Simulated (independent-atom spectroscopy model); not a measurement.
**TlBiS₂: X-ray fluorescence**

Material: TlBiS₂, density 7.456 g/cm³ (from a cell in the Crystallography Open Database). Calculated with the Sherman equation for a thick sample under monochromatic light: primary fluorescence only, ideal detector. Only a fixed set of main lines is modelled (Kα, Kβ; from Sc Lℓ, Lη, Lα, Lβ1-4,6,15, Lγ1-3; from Gd Mα and Mβ, which are rough), and Siegbahn partners within 80 eV are merged at their weighted mean. Lines under 1 keV or 0.3 % are left out.

Input settings:

```yaml
task: "xrf"
elements: ["Tl", "Bi", "S"]
counts: [1, 1, 2]
density: 7.456   # g/cm^3
photon_energy: 30.0   # keV
incidence_angle: 30   # deg
take_off_angle: 60   # deg
```

Conditions: 30 keV photons, incidence 30°, take-off 60° from the surface.

| energy (keV) | assignment | relative intensity | depth (μm) |
| --- | --- | --- | --- |
| 2.270 | Tl Mα1,2 | 2.2 | 1.2 |
| 2.362 | Tl Mβ | 1.4 | 1.4 |
| 2.422 | Bi Mα1,2 | 2.3 | 1.1 |
| 2.525 | Bi Mβ | 0.86 | 0.70 |
| 8.953 | Tl Lℓ | 3.5 | 5.7 |
| 9.419 | Bi Lℓ | 4.6 | 6.2 |
| 10.172 | Tl Lα2 | 8.7 | 7.2 |
| 10.268 | Tl Lα1 | 77.9 | 7.3 |
| 10.731 | Bi Lα2 | 11.2 | 7.9 |
| 10.839 | Bi Lα1 | 100.0 | 8.1 |
| 10.994 | Tl Lη | 1.5 | 8.3 |
| 11.712 | Bi Lη | 2.0 | 9.2 |
| 11.812 | Tl Lβ6 | 1.4 | 9.3 |
| 11.931 | Tl Lβ4 | 8.2 | 9.5 |
| 12.213 | Tl Lβ1 | 65.9 | 9.8 |
| 12.269 | Tl Lβ2,15 | 22.2 | 9.9 |
| 12.390 | Tl Lβ3 | 9.6 | 10 |
| 12.480 | Bi Lβ6 | 1.9 | 10 |
| 12.691 | Bi Lβ4 | 7.3 | 7.5 |
| 12.976 | Bi Lβ2,15 | 21.0 | 7.8 |
| 13.024 | Bi Lβ1 | 63.1 | 7.9 |
| 13.211 | Bi Lβ3 | 8.4 | 8.1 |
| 14.291 | Tl Lγ1 | 9.9 | 7.3 |
| 14.625 | Tl Lγ2 | 1.7 | 7.6 |
| 14.738 | Tl Lγ3 | 1.8 | 6.9 |
| 15.248 | Bi Lγ1 | 12.1 | 7.3 |
| 15.582 | Bi Lγ2 | 1.8 | 7.2 |
| 15.709 | Bi Lγ3 | 2.2 | 7.3 |

The depth is the 1/e sampling depth of each line in this geometry.

Task: How do the shares of the listed intensity compare with the atomic fractions?

Result: Bi: 52.5 % of the intensity, 25.0 % of the atoms; Tl: 47.5 % of the intensity, 25.0 % of the atoms. Excitation, fluorescence yield and absorption in the matrix differ from line to line. No peak is listed for S (not excited, outside the range or under the cut).
